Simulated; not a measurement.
# BaMg2Sb2: the band gap up the ladder of functionals

One table from this session's results is given with a row withheld; the runs are named, their logs left out.

The runs shown are made with an electronic-structure code. PAW datasets, plane waves. Computed at 0 K without zero-point motion; spin polarisation is off.

## Starting point

The cell was relaxed beforehand with r2SCAN.

It is trigonal, P-3m1 (No. 164); conventional cell a = 4.790 Å, c = 8.191 Å, 32.56 Å³ an atom. Near Ba stand 6 Sb at 3.54 Å; near Mg stand 4 Sb at 2.90 Å; near Sb stand 4 Mg at 2.90 Å and 3 Ba at 3.54 Å.

As a file:

```
CELL_PARAMETERS angstrom
4.79042 0.00000 0.00000
-2.39521 4.14863 0.00000
0.00000 0.00000 8.19131
ATOMIC_POSITIONS crystal
Ba 0.00000 0.00000 0.00000
Mg 0.33333 0.66667 0.62311
Mg 0.66667 0.33333 0.37689
Sb 0.33333 0.66667 0.26924
Sb 0.66667 0.33333 0.73076
```

Set-up of the first run:

Input file input.yaml:

```yaml
crystal:
  lattice:
    - [4.7904226743, 0.0, 0.0]
    - [-2.3952113371, 4.1486277308, 0.0]
    - [0.0, 0.0, 8.1913059074]
  atoms:
    - { symbol: Ba, position: [0.0, 0.0, 0.0] }
    - { symbol: Mg, position: [0.3333333333, 0.6666666667, 0.6231053311] }
    - { symbol: Mg, position: [0.6666666667, 0.3333333333, 0.3768946689] }
    - { symbol: Sb, position: [0.3333333333, 0.6666666667, 0.2692448011] }
    - { symbol: Sb, position: [0.6666666667, 0.3333333333, 0.7307551989] }
kpoints:
  mp_grid: { grid: [6, 6, 4] }
  band_path:
    path:
      - [[0.0, 0.0, 0.0], [0.5, 6.276073906939e-17, 1.981436286056e-30], [0.3333333333333, 0.3333333333333, 3.812758042165e-19], [0.0, 0.0, 0.0], [1.208309199315e-36, 2.638448072128e-35, 0.5], [0.5, 6.285878084462e-17, 0.5], [0.3333333333333, 0.3333333333333, 0.5], [1.208309199315e-36, 2.638448072128e-35, 0.5]]
      - [[0.5, 6.285878084462e-17, 0.5], [0.5, 6.276073906939e-17, 1.981436286056e-30]]
      - [[0.3333333333333, 0.3333333333333, 0.5], [0.3333333333333, 0.3333333333333, 3.812758042165e-19]]
    npoints: 10
hamiltonian:
  xc: pbe
scf:
  occupations: { method: fermi_dirac, width: 0.02 }
  n_extra_bands: 5
output:
  forces: true
  stress: true
  eigenvalues: true
```

Run with:

```sh
$ dft run input.yaml --threads 2 --pin off --max-ram 20275MiB --backend cpu --events-out ev --progress --plain --runs-dir out
```

Steps of the session up to this table: PBE bands along the symmetry lines; Single point with r2SCAN; Single point with HSE06; PBE+SOC at the same geometry; PBE0 at the same geometry; Single point with LDA; Single point with DDH-PBE0; Single point with Hartree-Fock.

One table of the session follows, with a row left open; its other results are not shown here.

```
       level  gap (eV)
         PBE      0.88
      r2SCAN      1.20
       HSE06      1.37
     PBE+SOC      0.67
        PBE0      1.98
         LDA         ?
    DDH-PBE0      1.29
Hartree-Fock      5.97
```

Q: Estimate the row for LDA from the others.

**Answer.** gap (eV): 0.82. In the column «gap (eV)» it lies between PBE+SOC (0.67) and PBE (0.88).

Meshes: PBE 6×6×4, r2SCAN 6×6×4, HSE06 6×6×2, PBE+SOC 6×6×4, PBE0 6×6×2, LDA 6×6×4, DDH-PBE0 6×6×2, Hartree-Fock 6×6×2

What this shows: The gap runs from 0.67 eV (PBE+SOC) to 5.97 eV (Hartree-Fock). Against HSE06, PBE is short by 0.49 eV, at 64 % of it, and r2SCAN 88 %. PBE0 lies 0.61 eV above HSE06, which differs from it by screening the long-range exchange.

Caveats from the session: Warnings in the runs' records: stress exchange threshold loose, stress scf threshold loose.

Cost: 8 timed runs behind this (inputs of 5 atoms) took 3.5 s to 2.6 min of wall time each (median 22 s), on 2 threads of AMD EPYC 7R13 (Zen 3), plus one NVIDIA H100 GPU for 5 of the runs. Among them: LDA single point, 3.5 s on 2 threads; PBE band structure, 6.4 s on 2 threads; r2SCAN single point, 6.9 s on 2 threads; HSE06 single point, 37 s on one NVIDIA H100 GPU, with 2 threads; PBE0 single point, 44 s on one NVIDIA H100 GPU, with 2 threads. Each time covers all that its run computed. The hosts were shared, and the program was a development build.
